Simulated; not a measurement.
EuGe3Rh:

```xyz
5
Lattice="-2.2049 2.2049 5.0350 2.2049 -2.2049 5.0350 2.2049 2.2049 -5.0350" Properties=species:S:1:pos:R:3 pbc="T T T"
Eu    0.0000    0.0000    0.0197
Rh    0.0000    0.0000    3.5121
Ge    0.0000    0.0000    5.9065
Ge    0.0000    2.2049    2.4598
Ge    2.2049    0.0000    2.4598
```

The cell is a database's computed one.

```yaml
Program: an electronic-structure code
Task: relaxation of cell and atoms
Functional: PBEsol
Dispersion: D3(BJ)
Potentials_or_basis: built-in PAW
Cutoff: "420 eV (not typed: the program's choice for these potentials)"
k_mesh: 9 × 9 × 9
Occupations: fermi-dirac, width 0.05 eV
Spin: collinear spin, ferromagnetic start
Starting_moments: "[7.0, 0.6, 0.0, 0.0, 0.0] μB"
```

At the start: volume 19.58 Å³/atom.

Task: Where does the relaxation end?

Result: It ends after 6 steps and the volume is 18.37 Å³/atom (-6.2 %); space group I4mm (No. 107, to 0.05 Å); moment 6.68 μB per cell.

Step by step:
| step | energy change (eV) | largest force (eV/Å) | volume (Å³) |
| --- | --- | --- | --- |
| 1 | 0.0000 | 0.1349 | 97.91 |
| 2 | -0.1160 | 0.1133 | 90.26 |
| 3 | -0.1255 | 0.0287 | 92.03 |
| 4 | -0.1257 | 0.0248 | 91.83 |
| 5 | -0.1257 | 0.0045 | 91.83 |
| 6 | -0.1234 | 0.0045 | 91.83 |

Final structure:
```
Eu Rh Ge
1.0
    -2.15298    2.15298    4.95293
     2.15298   -2.15298    4.95293
     2.15298    2.15298   -4.95293
Eu Rh Ge
1 1 3
Direct
  0.00275 0.00275 0.00000
  0.34978 0.34978 0.00000
  0.58653 0.58653 0.00000
  0.74336 0.24336 0.50000
  0.24336 0.74336 0.50000
```

Caveat: the plane-wave basis is chosen anew once the cell has moved, so the energies of steps on either side of that aren't comparable; without U or exact exchange the f levels are misplaced, which can close gaps and shift moments and volumes; the PAW data sets come from PBE, with cores solved anew for the run's functional, which leaves a small shift of forces and pressure.

Time and hardware: the PBEsol+D3(BJ) cell relaxation behind this (5 atoms in its input) took 2.9 min on 2 threads of Intel Xeon Platinum 8488C (Sapphire Rapids), with a peak memory of 0.86 GiB. Command: `dft run input.yaml --threads 2 --pin off --max-ram 5632MiB --backend cpu --events-out ev --progress --plain --runs-dir out`. The host was shared, and the program was a development build.
